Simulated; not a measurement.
## WS2: a vibration from a frozen displacement

Method: DFT r2SCAN, scalar-relativistic, plane waves, PAW. The runs took a 500 eV cutoff, a Γ-centred 12×12×2 mesh and Gaussian smearing (0.05 eV). Spin–orbit coupling is left out, which matters for the heavy elements here. No spin polarisation. Energies are free energies at this smearing, counted from the undisturbed cell; pressure is positive in compression.

The undisturbed cell (relaxed at this level; this form isn't the usual structure):

```xyz
3
Lattice="3.1811 0.0000 0.0000 -1.5905 2.7549 0.0000 0.0000 0.0000 16.9507" Properties=species:S:1:pos:R:3 pbc="T T T"
W     0.0000    1.8366    0.0000
S     1.5905    0.9183   15.3917
S     1.5905    0.9183    1.5591
```

The cell holds layers and no dispersion correction was added, so their binding is poorly described.

Every S atom is moved by x along the Cartesian unit vector (0.000, 0.000, 1.000); the cell and all other atoms stay fixed. The cell's volume is 148.55 Å³; the moved atoms weigh 64.120 u together and the others 183.840 u. Some rows repeat others by symmetry and weren't run.

| x (Å) | ΔE (meV/cell) | total force on the moved atoms along the move (eV/Å) | pressure (GPa) |
| --- | --- | --- | --- |
| -0.1000 | 167.32 | 3.3350 | 0.3610 |
| -0.0875 | 128.21 | 2.9228 | 0.2772 |
| -0.0750 | 94.26 | 2.5088 | 0.2040 |
| -0.0500 | 41.94 | 1.6761 | 0.0916 |
| -0.0250 | 10.49 | 0.8390 | 0.0239 |
| 0.0000 | 0.00 | 0.0000 | 0.0013 |
| 0.0250 | 10.49 | -0.8390 | 0.0239 |
| 0.0500 | 41.94 | -1.6761 | 0.0916 |
| 0.0750 | 94.26 | -2.5088 | 0.2040 |
| 0.0875 | 128.21 | -2.9228 | 0.2772 |
| 0.1000 | 167.32 | -3.3350 | 0.3610 |

**Question.** What frequency belongs to this motion?

**Answer.** The force constant is k = −dF/dx = 33.560 eV/Å², from the parabola through x = -0.0250, 0 and 0.0250. In every cell the moved atoms swing against the rest, so the mass is μ = m₁m₂/(m₁ + m₂) = 47.539 u, and ν̃ = 521.5 cm⁻¹ × √(|k|/μ) = 438 cm⁻¹. To first order in x, and within 1 %, the force on every atom lies along the move and, within each of the two groups, in proportion to the atom's mass, so this is itself a mode at the zone centre of this cell, taken without macroscopic field (the transverse frequency in a polar insulator).

**Question.** How far does the harmonic law reach?

**Answer.** At x = -0.100 Å, kx²/2 = 167.80 meV against the computed 167.32 meV (-0.3 %): the well is still close to harmonic there.

**Question.** The pressure changes with x². What does that say about the frequency under compression?

**Answer.** With E = k(V)x²/2, k ∝ V^(−2γ) and x scaling with the cell as V^(1/3), P − P0 = −∂E/∂V = (2γ − 2/3) ΔE/V. At x = 0.0500 Å, V(P − P0) = 148.55 × 0.09035 / 160.2 eV = 83.77 meV and ΔE = 41.94 meV, so γ = 1/3 + V(P − P0)/(2ΔE) = 1.33. This is the Grüneisen parameter of the motion under uniform scaling of the cell: shrinking the cell evenly by 1 % in volume raises the frequency by about 1.33 %.

Cost: 6 runs of about 3.7 core-minutes in all, on Intel Xeon Processor @ 2.50GHz (Skylake/Cascade Lake) (shared hosts).